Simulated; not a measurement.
Method: DFT PBE, scalar-relativistic, plane waves, PAW. Settings: cutoff 420 eV, Γ-centred meshes spaced at most about 0.3 Å⁻¹ (2π included), Gaussian smearing. No spin polarisation.

These are static total energies at zero pressure.

Compare these two cells of Bi₂S₃, each relaxed at this level.

A.

```yaml
crystal:
  lattice:
    - [3.58728, 2.07112, 3.41658]
    - [-3.58728, 2.07112, 3.41658]
    - [0.00000, -4.14224, 3.41658]
  atoms:
    - { symbol: Bi, position: [0.32380, 0.32380, 0.32380] }
    - { symbol: Bi, position: [0.67620, 0.67620, 0.67620] }
    - { symbol: S, position: [0.50000, 0.21579, 0.78421] }
    - { symbol: S, position: [0.78421, 0.50000, 0.21579] }
    - { symbol: S, position: [0.21579, 0.78421, 0.50000] }
```

B.

```yaml
crystal:
  lattice:
    - [4.05582, 0.00000, 0.00000]
    - [-2.02791, 3.51244, 0.00000]
    - [0.00000, 0.00000, 10.40182]
  atoms:
    - { symbol: Bi, position: [0.33333, 0.66667, 0.18063] }
    - { symbol: Bi, position: [0.66667, 0.33333, 0.81937] }
    - { symbol: S, position: [0.33333, 0.66667, 0.68138] }
    - { symbol: S, position: [0.66667, 0.33333, 0.31862] }
    - { symbol: S, position: [0.00000, 0.00000, 0.00000] }
```

**Question.** Which form is favoured at zero pressure, and by what margin per atom?

**Answer.** B is lower, by 132 meV/atom. A has space group R32 (No. 155), 30.5 Å³/atom and a gap of 0.95 eV on its mesh; B has space group P-3m1 (No. 164), 29.6 Å³/atom and a gap of 1.07 eV. In A, around Bi lie 3 S at 2.72 Å and 3 S at 3.05 Å; S is surrounded by 2 Bi at 2.72 Å, 2 Bi at 3.05 Å and 4 S at 3.47–3.53 Å. In B, Bi is surrounded by 3 S at 2.75 Å and 3 S at 3.00 Å; S on a site of symmetry 3m has 3 Bi at 2.75 Å; S on a site of symmetry -3m is surrounded by 6 Bi at 3.00 Å. Both come from invented guesses. The lowest form computed isn't among them: it has space group Pnma (No. 62), 26.6 Å³/atom, is reached from a Materials Project cell and lies 4 meV/atom below the best shown.

Weakly bound directions are ill-defined at this level, which has no dispersion term (P-3m1), and this can change margins and order among such cells. Spin–orbit coupling, which can matter for Bi, is left out. Kohn–Sham gaps at this level usually fall short of measured ones. The missing spin–orbit coupling can work the other way here. Cells relaxed within their symmetry can be saddle points. Some types were kept out of the candidates beforehand, so the set may lack a known form.
